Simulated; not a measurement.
# CsBrF6: properties at the relaxed cell

One table from this session's results is given with a row withheld; the runs are named, their logs left out.

Program: an electronic-structure code. Level of theory: DFT LDA, scalar-relativistic, plane waves, PAW. These are calculated values, not measurements.

**The system as given**

Symmetry: R-3, No. 148, trigonal system. Conventional cell: a = 7.592 Å, b = 7.592 Å, c = 7.698 Å, α = 90.00°, β = 90.00°, γ = 120.00°. Around Cs (site symmetry -3) lie 12 F at 2.98 to 3.14 Å. Br (site symmetry -3) has 6 F at 1.87 Å in its first shell of neighbours. Around F (site symmetry 1) lie 1 Br at 1.87 Å.

As a file:

```cif
data_structure
_symmetry_space_group_name_H-M 'R-3:H'
_symmetry_Int_Tables_number 148
_cell_length_a 7.5918
_cell_length_b 7.5918
_cell_length_c 7.6982
_cell_angle_alpha 90.000
_cell_angle_beta 90.000
_cell_angle_gamma 120.000
_cell_volume 384.25
loop_
_atom_site_label
_atom_site_type_symbol
_atom_site_symmetry_multiplicity
_atom_site_Wyckoff_symbol
_atom_site_fract_x
_atom_site_fract_y
_atom_site_fract_z
_atom_site_occupancy
Cs1 Cs 3 b 0.00000 0.00000 0.50000 1
Br1 Br 3 a 0.00000 0.00000 0.00000 1
F1 F 18 f 0.55290 0.83578 0.52411 1
```

This cell was relaxed beforehand with the same method: volume 16.01 Å³/atom, gap on the mesh 4.03 eV.

Set-up of the first run:

The input, input.yaml:

```yaml
crystal:
  lattice:
    - [3.7575763055, 2.1694376915, 2.5401402273]
    - [-3.7575763055, 2.1694376915, 2.5401402273]
    - [0.0, -4.338875383, 2.5401402272]
  atoms:
    - { symbol: Cs, position: [0.5, 0.5, 0.5] }
    - { symbol: Br, position: [0.0, 0.0, 0.0] }
    - { symbol: F, position: [0.0770149032, 0.8069968046, 0.6883305632] }
    - { symbol: F, position: [0.6883305632, 0.0770149032, 0.8069968046] }
    - { symbol: F, position: [0.8069968046, 0.6883305632, 0.0770149032] }
    - { symbol: F, position: [0.9229850968, 0.1930031954, 0.3116694368] }
    - { symbol: F, position: [0.3116694368, 0.9229850968, 0.1930031954] }
    - { symbol: F, position: [0.1930031954, 0.3116694368, 0.9229850968] }
basis:
  ecutwfc: 420
kpoints:
  mp_grid: { grid: [6, 6, 6] }
hamiltonian:
  xc: lda
scf:
  occupations: { method: gaussian, width: 0.02 }
output:
  forces: true
  stress: true
  eigenvalues: true
relax:
  adjacent_minimum: "off"
  f_tol: 0.01
  max_steps: 30
  cell: { stress_tol: 0.1, fix: [volume] }
```

Run with:

```
dft run input.yaml --threads 2 --pin off --max-ram 5120MiB --backend cpu --events-out ev --progress --plain --runs-dir out
```

Among the steps run: Point at V/V0 = 0.97; Point at V/V0 = 1.03; The cell scaled to 0.94 of its volume; Volume × 1.06; Point at V/V0 = 0.91; Point at V/V0 = 1.10; The cell scaled to 0.88 of its volume.

One of the session's tables, all rows but one given; the rest of the session is left out.

It belongs to the step «Equation of state». 

| volume (Å³/atom) | energy above the lowest point (meV/atom) | pressure (GPa) | gap on the mesh (eV) |
| --- | --- | --- | --- |
| 14.089 | 21.1 | 4.27 | 3.95 |
| 14.569 | ? | ? | ? |
| 15.050 | 4.3 | 1.61 | 4.00 |
| 15.530 | 0.9 | 0.67 | 4.01 |
| 16.010 | 0.0 | -0.02 | 4.03 |
| 16.491 | 0.9 | -0.56 | 4.05 |
| 16.971 | 3.2 | -0.97 | 4.06 |
| 17.611 | 7.7 | -1.34 | 4.07 |

Estimate the missing values for volume (Å³/atom) = 14.569.

Worked estimate for «energy above the lowest point (meV/atom)». A straight line through the neighbours (14.089, 21.1) and (15.050, 4.3) gives 21.1 + (4.3 − 21.1) × (14.569 − 14.089) / (15.050 − 14.089) = 12.7; a parabola fitted to 3 rows on both sides gives 11.0.

As computed: energy above the lowest point (meV/atom): 10.7; pressure (GPa): 2.78; gap on the mesh (eV): 3.98. In «energy above the lowest point (meV/atom)» the line misses by +2.0 and the parabola by +0.3.

Wall time of the runs with 8 atoms in the input, where recorded: LDA cell relaxation, 6.9 s; LDA fixed-volume relaxation (7 runs), 14 to 43 s each. They ran on 2 threads of Arm Neoverse V1 or virtual AMD Turin (Zen 5). The times give a sense of scale, and aren't a controlled comparison. The hosts were shared with other jobs. The program was a development build.
